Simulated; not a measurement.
LuCuS2, 4 atoms in the cell. The structure is trigonal, space group P3m1 (No. 156). Conventional cell: a = 3.830 Å, b = 3.830 Å, c = 6.066 Å, α = 90.00°, β = 90.00°, γ = 120.00°. Around Lu (site symmetry 3m) lie 6 S at 2.61 to 2.74 Å. Cu (site symmetry 3m) has 4 S at 2.28 to 2.34 Å as nearest neighbours. Around S (site symmetry 3m) lie 3 Cu at 2.34 Å. S (site symmetry 3m) has 1 Cu at 2.28 Å and 3 Lu at 2.61 Å as nearest neighbours. The cell comes from a database or a generator and needn't be the stable form of this composition.

* Program: an electronic-structure code
* Task: single point
* Functional: HSE06 form with a typed share of exact exchange
* Potentials or basis: built-in PAW
* Cutoff: 420 eV (not typed: the program's choice for these potentials)
* k mesh: 4 × 4 × 3
* Occupations: fermi-dirac, width 0.05 eV
* Spin: no spin polarisation
* Screening (1/Å): 0.2
* Share of exact exchange: 0.4

Potentials or basis: built-in PAW.

Launch:

```console
$ dft run input.yaml --threads 2 --pin off --max-ram 5632MiB --backend cpu --events-out ev --progress --plain --runs-dir out
```

Hardware: 2 threads of Arm Neoverse V2, on a shared host.

Task: Estimate the wall time of this run.

Result: It took 31 s on 2 threads of Arm Neoverse V2 (shared host), peak memory 1.1 GiB. Counts: scf iterations 26, plane waves 1497, k points 9, bands 34.
